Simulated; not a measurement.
A plane-wave DFT run (scalar-relativistic PAW potentials unless the input names others): input and command.

```yaml
crystal:
  lattice:
    - [3.3225242313, 0.0, 0.0]
    - [0.0, 4.1668624744, 0.0]
    - [0.0, 0.0, 26.2641152327]
  atoms:
    - { symbol: P, position: [0.5, 0.9280971917, 0.3236354975] }
    - { symbol: P, position: [0.0, 0.5719028083, 0.3236354975] }
    - { symbol: P, position: [0.5, 0.0719028083, 0.4061950987] }
    - { symbol: P, position: [0.0, 0.4280971917, 0.4061950987] }
    - { symbol: P, position: [-3.39837e-05, 0.9278259095, 0.5172316015] }
    - { symbol: P, position: [0.5000339837, 0.5721740905, 0.5172316015] }
    - { symbol: P, position: [0.0031179865, 0.0722463937, 0.6010284557] }
    - { symbol: P, position: [0.4968820135, 0.4277536063, 0.6010284557] }
    - { symbol: Co, position: [0.25, 0.75, 0.6524060479], spin: 3.0 }
basis:
  ecutwfc: 420
kpoints:
  mp_grid: { grid: [9, 7, 1] }
hamiltonian:
  xc: pbe
  dispersion: d3bj
scf:
  occupations: { method: gaussian, width: 0.1 }
  convergence: { dr2_threshold: 1.0e-16 }
  max_iter: 50
output:
  forces: true
  eigenvalues: true
magnetization:
  spin_polarized: true
efield:
  axis: 3
  dipole_correction: true
  ramp_width: 0.04
```

```bash
dft run input.yaml --threads 2 --pin off --max-ram 5120MiB --backend cpu --events-out ev --progress --plain --runs-dir out
```

Abridged log:
```
Basis set: ecut = 420 eV, 7065 PW (Γ), exchange–correlation on 48×60×360 points (8 copies of the dense FFT grid, shifted against one another)
Bands: 39, of which v1, the nominal top of the filled ones, is band 29 counted from 1 (28 counted from 0)
Symmetry: 2 space group operations
k-points: 32 of 63
SCF iter   1: F=—  HF=-11171.549712 eV  |F-HF|=—  |Δ(HF+E_count)|=         —  Δρ=4.34e-2 (↑3.27e-2 ↓4.34e-2) dr2=4.30e0  dr2_m=4.10e0  M=1.168 μB ∫|m|=1.621 μB  β_m=0.49  ethr=3.10e-3  p= 0.000 e·Å  D=-4.64e-7 V/Å  ΔV_dip=0.00 eV  dr2_dipole=4.88e-2  V_vac-E_F(+/−)=5.50/5.50 eV  ⟨swp⟩=11.4  Hψ=15922  notcnv=0
Mixer restart at iter 1: flushing history
efield: sawtooth ramp at fractional position 0.9680 (placed from the atoms, in the widest stretch of the axis that holds none; the zero of the levels goes with the place), width 0.0400; the density the first Hamiltonian is built on has a dipole p =  0.000 e·Å; the dipole correction subtracts the counter field D = -4.64e-7 V/Å, which shifts the + side's vacuum level by +0.00 eV against the − side's; the planar-averaged density in the ramp window peaks in size at 3.3e-6 e/Å³
spin=Collinear: LDOS preconditioning applied to the charge; magnetization (m = ρ↑ − ρ↓) channel mixes plain (no charge-response kernel on spin).
SCF iter   2: F=—  HF=-11171.836593 eV  |F-HF|=—  |Δ(HF+E_count)|=   2.87e-1  Δρ=2.40e-2 (↑2.13e-2 ↓2.40e-2) dr2=1.40e0  dr2_m=1.40e0  M=1.092 μB ∫|m|=1.530 μB  β_m=0.54  ethr=3.10e-3  p=0.018 e·Å  D=9.06e-3 V/Å  ΔV_dip=-0.24 eV  dr2_dipole=3.16e-2  V_vac-E_F(+/−)=4.78/5.02 eV  ⟨swp⟩=2.6  Hψ=4199  notcnv=0  defer=199
density mixer auto → msr1: a metal under ldos (density of states about μ 0.79 of a free-electron gas's, 48 screened modes)
SCF iter   3: F=—  HF=-11172.540899 eV  |F-HF|=—  |Δ(HF+E_count)|=   7.04e-1  Δρ=3.15e-3 (↑2.41e-3 ↓3.15e-3) dr2=5.70e-2  dr2_m=1.53e-2  M=0.972 μB ∫|m|=1.292 μB  β_m=0.73  ethr=2.46e-3  p=0.060 e·Å  D=2.99e-2 V/Å  ΔV_dip=-0.78 eV  dr2_dipole=6.59e-5  V_vac-E_F(+/−)=3.87/4.65 eV  ⟨swp⟩=3.1  Hψ=4668  notcnv=0  defer=206
SCF iter   4: F=—  HF=-11172.767450 eV  |F-HF|=—  |Δ(HF+E_count)|=   2.27e-1  Δρ=3.93e-3 (↑3.93e-3 ↓2.41e-3) dr2=6.17e-1  dr2_m=3.63e-3  M=0.952 μB ∫|m|=1.195 μB  β_m=0.73  ethr=9.99e-5  p=0.003 e·Å  D=1.43e-3 V/Å  ΔV_dip=-0.04 eV  dr2_dipole=6.68e-2  V_vac-E_F(+/−)=3.89/3.92 eV  ⟨swp⟩=3.2  Hψ=6099  notcnv=0  defer=216
SCF iter   5: F=—  HF=-11172.699898 eV  |F-HF|=—  |Δ(HF+E_count)|=   6.76e-2  Δρ=1.85e-3 (↑1.85e-3 ↓1.05e-3) dr2=1.60e-1  dr2_m=1.37e-3  M=0.946 μB ∫|m|=1.175 μB  β_m=0.60  ethr=9.99e-5  p=0.074 e·Å  D=3.66e-2 V/Å  ΔV_dip=-0.96 eV  dr2_dipole=2.26e-2  V_vac-E_F(+/−)=3.84/4.80 eV  ⟨swp⟩=3.6  Hψ=5063  notcnv=0  defer=216
SCF iter   6: F=—  HF=-11172.682344 eV  |F-HF|=—  |Δ(HF+E_count)|=   1.76e-2  Δρ=9.30e-4 (↑3.19e-4 ↓9.30e-4) dr2=5.80e-3  dr2_m=7.56e-4  M=0.950 μB ∫|m|=1.161 μB  β_m=0.63  ethr=9.99e-5  p=0.056 e·Å  D=2.78e-2 V/Å  ΔV_dip=-0.73 eV  dr2_dipole=4.10e-5  V_vac-E_F(+/−)=3.83/4.56 eV  ⟨swp⟩=2.1  Hψ=3660  notcnv=0  defer=204
SCF iter   7: F=—  HF=-11172.682456 eV  |F-HF|=—  |Δ(HF+E_count)|=   1.12e-4  Δρ=2.90e-4 (↑2.90e-4 ↓2.60e-4) dr2=1.23e-3  dr2_m=1.84e-4  M=0.950 μB ∫|m|=1.150 μB  β_m=0.62  ethr=1.02e-5  p=0.058 e·Å  D=2.86e-2 V/Å  ΔV_dip=-0.75 eV  dr2_dipole=3.01e-4  V_vac-E_F(+/−)=3.80/4.55 eV  ⟨swp⟩=2.3  Hψ=3897  notcnv=0  defer=185
SCF iter   8: F=—  HF=-11172.682541 eV  |F-HF|=—  |Δ(HF+E_count)|=   8.54e-5  Δρ=1.88e-4 (↑1.18e-4 ↓1.88e-4) dr2=1.03e-4  dr2_m=6.66e-5  M=0.949 μB ∫|m|=1.144 μB  β_m=0.65  ethr=2.16e-6  p=0.056 e·Å  D=2.78e-2 V/Å  ΔV_dip=-0.73 eV  dr2_dipole=3.50e-6  V_vac-E_F(+/−)=3.80/4.53 eV  ⟨swp⟩=2.0  Hψ=3575  notcnv=0  defer=185
   ...
SCF iter  20: F=—  HF=-11172.682631 eV  |F-HF|=—  |Δ(HF+E_count)|=  4.55e-11  Δρ=8.83e-9 (↑4.60e-9 ↓8.83e-9) dr2=8.85e-13  dr2_m=6.42e-14  M=0.950 μB ∫|m|=1.139 μB  β_m=0.57  ethr=4.91e-15 (applied; sched 1.00e-12) p=0.056 e·Å  D=2.78e-2 V/Å  ΔV_dip=-0.73 eV  dr2_dipole=2.19e-13  V_vac-E_F(+/−)=3.80/4.53 eV  ⟨swp⟩=2.1  Hψ=4115  notcnv=0  defer=187
SCF iter  21: F=—  HF=-11172.682631 eV  |F-HF|=—  |Δ(HF+E_count)|=  3.46e-11  Δρ=2.82e-9 (↑2.03e-9 ↓2.82e-9) dr2=5.69e-14  dr2_m=1.58e-14  M=0.950 μB ∫|m|=1.139 μB  β_m=0.57  ethr=1.55e-15 (applied; sched 1.00e-12) p=0.056 e·Å  D=2.78e-2 V/Å  ΔV_dip=-0.73 eV  dr2_dipole=2.30e-15  V_vac-E_F(+/−)=3.80/4.53 eV  ⟨swp⟩=2.1  Hψ=3727  notcnv=0  defer=187
SCF iter  22: F=—  HF=-11172.682631 eV  |F-HF|=—  |Δ(HF+E_count)|=  2.00e-11  Δρ=1.69e-9 (↑1.39e-9 ↓1.69e-9) dr2=2.79e-14  dr2_m=6.30e-15  M=0.950 μB ∫|m|=1.139 μB  β_m=0.54  ethr=9.98e-17 (applied; sched 1.00e-12) p=0.056 e·Å  D=2.78e-2 V/Å  ΔV_dip=-0.73 eV  dr2_dipole=4.03e-15  V_vac-E_F(+/−)=3.80/4.53 eV  ⟨swp⟩=3.0  Hψ=4855  notcnv=0  defer=187
SCF iter  23: F=—  HF=-11172.682631 eV  |F-HF|=—  |Δ(HF+E_count)|=  7.28e-12  Δρ=1.26e-9 (↑4.77e-10 ↓1.26e-9) dr2=5.67e-15  dr2_m=1.81e-15  M=0.950 μB ∫|m|=1.139 μB  β_m=0.62  ethr=4.89e-17 (applied; sched 1.00e-12) p=0.056 e·Å  D=2.78e-2 V/Å  ΔV_dip=-0.73 eV  dr2_dipole=8.84e-16  V_vac-E_F(+/−)=3.80/4.53 eV  ⟨swp⟩=2.1  Hψ=4345  notcnv=0  defer=187
SCF iter  24: F=—  HF=-11172.682631 eV  |F-HF|=—  |Δ(HF+E_count)|=  1.82e-12  Δρ=4.01e-10 (↑4.01e-10 ↓2.44e-10) dr2=1.42e-15  dr2_m=2.12e-16  M=0.950 μB ∫|m|=1.139 μB  β_m=0.58  ethr=9.94e-18 (applied; sched 1.00e-12) p=0.056 e·Å  D=2.78e-2 V/Å  ΔV_dip=-0.73 eV  dr2_dipole=8.21e-17  V_vac-E_F(+/−)=3.80/4.53 eV  ⟨swp⟩=3.0  Hψ=5607  notcnv=0  defer=187
SCF iter  25: F=—  HF=-11172.682631 eV  |F-HF|=—  |Δ(HF+E_count)|=  1.09e-11  Δρ=1.14e-10 (↑9.74e-11 ↓1.14e-10) dr2=2.25e-16  dr2_m=1.45e-17  M=0.950 μB ∫|m|=1.139 μB  β_m=0.55  ethr=2.48e-18 (applied; sched 1.00e-12) p=0.056 e·Å  D=2.78e-2 V/Å  ΔV_dip=-0.73 eV  dr2_dipole=3.34e-17  V_vac-E_F(+/−)=3.80/4.53 eV  ⟨swp⟩=3.0  Hψ=5600  notcnv=0  defer=187
SCF iter  26: F=—  HF=-11172.682631 eV  |F-HF|=—  |Δ(HF+E_count)|=  7.28e-12  Δρ=4.77e-11 (↑3.28e-11 ↓4.77e-11) dr2=3.25e-17  dr2_m=3.84e-18  M=0.950 μB ∫|m|=1.139 μB  β_m=0.58  ethr=9.19e-19 (applied; sched 1.00e-12) p=0.056 e·Å  D=2.78e-2 V/Å  ΔV_dip=-0.73 eV  dr2_dipole=4.06e-18  V_vac-E_F(+/−)=3.80/4.53 eV  ⟨swp⟩=2.0  Hψ=4334  notcnv=0  defer=187
SCF iter  27: F=-11172.682631 eV  HF=-11172.682631 eV  |F-HF|=1.82e-12  |Δ(HF+E_count)|=  2.00e-11  Δρ=5.08e-11 (↑1.46e-11 ↓5.08e-11) dr2=1.57e-17  dr2_m=2.37e-18  M=0.950 μB ∫|m|=1.139 μB  ethr=1.00e-12  p=0.056 e·Å  D=2.78e-2 V/Å  ΔV_dip=-0.73 eV  dr2_dipole=1.42e-18  V_vac-E_F(+/−)=3.80/4.53 eV  ⟨swp⟩=12.3  Hψ=11633  notcnv=0
SCF 1 converged in 27 iterations: F = -11172.682631 eV  dr2 = 1.57e-17
SCF converged after 27 iterations
Magnetization: 0.9503 μB (28.9751 up, 28.0249 down)
Absolute magnetization: 1.1410 μB (∫|ρ↑−ρ↓|, with the PAW one-centre terms)
Spin contamination: 0.0544 ħ² per cell (⟨S²⟩ above its minimum at these occupations)
Per-site moments (μB) at R_I (Å): [(-0.00098912, 0.91892928), (-0.00098912, 0.91892928), (-0.00142755, 0.91892928), (-0.00142755, 0.91892928), (0.00452203, 0.91823870), (0.00452203, 0.91823870), (-0.00030585, 0.85504845), (-0.00030585, 0.85504845), (0.88207155, 0.85504845)]
Free energy (F): -11172.682631 eV
Harris-Foulkes:  -11172.682631 eV  (|F-HF|=1.82e-12)
Internal energy: -11172.678583 eV  (E = F + TS)
E sigma→0 (E₀):  -11172.680607 eV
Entropy (-TS):   -0.004047 eV (-0.450 meV/atom)
Fermi energy:    1.424457 eV
Dipole field:    D = 0.027779 V/Å  (p = 0.055821 e·Å, saw-weighted, corrected)
Work function:   Φ+ = 3.7996 eV   Φ− = 4.5292 eV
Levels:          The Fermi level and band energies are counted from a zero that moves with the ramp; work functions are not
  E_disp       = -3.041662  (pairwise vdW)
--- Forces (eV/Å), atoms counted from 1 ---
  atom   1  P      0.00667715    -0.08254134     0.03469372
  atom   2  P     -0.00667715     0.08254134     0.03469372
  atom   3  P     -0.00175178    -0.03032207    -0.03460636
  atom   4  P      0.00175178     0.03032207    -0.03460636
  atom   5  P      0.00635144    -0.00949922     0.00507118
  atom   6  P     -0.00635144     0.00949922     0.00507118
  atom   7  P     -0.00545586    -0.00128976    -0.00346439
  atom   8  P      0.00545586     0.00128976    -0.00346439
  atom   9  Co     0.00000000     0.00000000    -0.00338584
```

One setting here is needlessly strict: a threshold far tighter than needed (scf.convergence.dr2_threshold: not typed → 1e-16). It leaves the result as it was and can only cost iterations: the run converged in 27 SCF iterations with an energy at zero smearing within 0.01 meV/atom of the reference's, largest force 0.090 eV/Å, no gap on the mesh. A reference run on usual settings, whose relaxation ended at this geometry, converged, and the end of its own relaxation has largest force 0.090 eV/Å, no gap on the mesh.

Time: 90 s on 2 threads of Arm Neoverse V2 (shared host), peak memory 0.97 GiB.